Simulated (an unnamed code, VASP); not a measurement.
One calculation of BP, two programs

Contents of INCAR:

```
ALGO = Fast ; EDIFF = 1E-7
ENCUT = 520 ; GGA = PS
ISIF = 2 ; ISMEAR = 0
LASPH = True ; LCHARG = False
LREAL = False ; LWAVE = False
NBANDS = 16 ; NELM = 100
PREC = Accurate ; SIGMA = 0.05
```

KPOINTS

```
k-points
0
Gamma
  12 12 6
```

File POSCAR:

```
BP
1.0
    3.2902097129      0.0000000000      0.0000000000
   -1.6451048565      2.8494051951      0.0000000000
    0.0000000000      0.0000000000      4.9057049276
B P
2 2
Direct
    0.6347889644      0.3333333333      0.5004724161
    0.3652110356      0.6666666667      0.0004724161
    0.7003256154      0.3333333333      0.8745275839
    0.2996743846      0.6666666667      0.3745275839
```

Input for the unnamed code:

```yaml
crystal:
  lattice:
    - [3.2902097129, 0.0, 0.0]
    - [-1.6451048565, 2.8494051951, 0.0]
    - [0.0, 0.0, 4.9057049276]
  atoms:
    - { symbol: B, position: [0.6347889644, 0.3333333333, 0.5004724161] }
    - { symbol: B, position: [0.3652110356, 0.6666666667, 0.0004724161] }
    - { symbol: P, position: [0.7003256154, 0.3333333333, 0.8745275839] }
    - { symbol: P, position: [0.2996743846, 0.6666666667, 0.3745275839] }
basis:
  ecutwfc: 520.0
kpoints:
  mp_grid: { grid: [12, 12, 6] }
hamiltonian:
  xc: pbesol
scf:
  occupations: { method: gaussian, width: 0.05 }
output:
  forces: true
  stress: true
  eigenvalues: true
```

Change from the starting cell: mode 4 frozen in at -0.107 Å, strain +e along z and -e/2 along x and y -0.0700.

Alike in both runs: task single point; functional PBEsol; k mesh 12 × 12 × 6; occupations gaussian, width 0.05 eV; no spin polarisation.

|  | VASP | unnamed code |
| --- | --- | --- |
| version | VASP 6.6.1 | unnamed code |
| potentials or method | VASP PAW PBE potentials, release 64 (B, P) | scalar-relativistic, plane waves, PAW |
| plane-wave cutoff (eV) | 520 | 520 |
| valence electrons in the cell | 16 | 16 |

|  | VASP | unnamed code | unnamed code less VASP |
| --- | --- | --- | --- |
| gap on the k mesh at the Fermi level (eV) | 0.25 | 0.25 | +0.005 |
| least direct gap on the mesh (eV) | 1.65 | 1.66 | +0.003 |
| pressure (GPa) | 3.4 | 3.3 | -0.12 |
| largest component of the traceless stress (GPa) | 36.16 | 36.05 | -0.110 |
| rms of the force components (eV/Å) | 0.728 | 0.728 | 0.0000 |

Atom by atom the forces differ by 0.001 eV/Å (rms over components).

Caveats: the PAW data sets were made with another functional, which shifts forces and pressure a little (VASP). A k mesh can miss the band edges.

Run times:

|  | unnamed code | VASP |
| --- | --- | --- |
| wall time | 16 s | not given |
| run on | 1 thread | 1 core |
| processor | Intel Xeon Platinum 8488C (Sapphire Rapids) | Intel Xeon 6975P-C (Granite Rapids) |
| launch command | `dft run input.yaml --threads 1 --pin off --max-ram 2048MiB --backend cpu --events-out ev --progress --plain --runs-dir out` | `mpirun -np 1 vasp_std > vasp.out` |

Each time is that of a single run on a host shared with other jobs, which can slow it. A time includes anything else that the run computed. The unnamed code was a development build. These times show the scale of the cost.
